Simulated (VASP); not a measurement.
Write the native input for VASP 6.6.1 that does the following.

- Task: single point
- Functional: PBE
- Potentials or basis: VASP PAW PBE potentials, release 64 (Tb, N)
- Cutoff: 520 eV
- k mesh: 9 × 9 × 9
- Occupations: fermi-dirac, width 0.05 eV
- Spin: collinear spin, ferromagnetic start
- Starting moments: [7.5, 0.0] μB
- Further INCAR settings: ALGO = Normal; EDIFF = 1e-06

The structure of TbN lies in POSCAR:

```
TbN
1.0
    0.0000000000      2.4665000000      2.4665000000
    2.4665000000      0.0000000000      2.4665000000
    2.4665000000      2.4665000000      0.0000000000
Tb N
1 1
Direct
    0.0000000000      0.0000000000      0.0000000000
    0.5000000000      0.5000000000      0.5000000000
```

The input as run:

INCAR

```
ALGO = Normal ; EDIFF = 1E-6
ENCUT = 520 ; GGA = PE
ISIF = 2 ; ISMEAR = -1
ISPIN = 2 ; LASPH = True
LCHARG = False ; LMAXMIX = 6
LORBIT = 11 ; LREAL = False
LWAVE = False ; MAGMOM = 7.5 0
NELM = 120 ; PREC = Accurate
SIGMA = 0.05
```

KPOINTS

```
k-points
0
Gamma
  9 9 9
```

Potentials or basis: VASP PAW PBE potentials, release 64 (Tb, N).

The run is started by

```bash
$ cat potpaw_PBE.64/Tb/POTCAR potpaw_PBE.64/N/POTCAR > POTCAR
$ mpirun -np 1 vasp_std > vasp.out
```

Results of the run:

| Item | Value |
| --- | --- |
| Pressure | -2.2 GPa |
| Band gap on the k mesh | none (metal or under the smearing width) |
| Net moment | 6.04 μB per cell |
| Site moments | Tb +5.87; N +0.00 μB |
| Valence electrons inside the program's atomic spheres | Tb 16.27; N 3.64 |

Caveat: the magnetic or orbital state may not be the lowest; spin-orbit coupling is left out, which moves the levels of the heavy elements; without U or exact exchange the f levels are misplaced, which can close gaps and shift moments and volumes.

Run time: 2 min on 1 thread of AMD EPYC 9R45 (Zen 5), with other jobs on the host, peak memory 0.17 GiB.
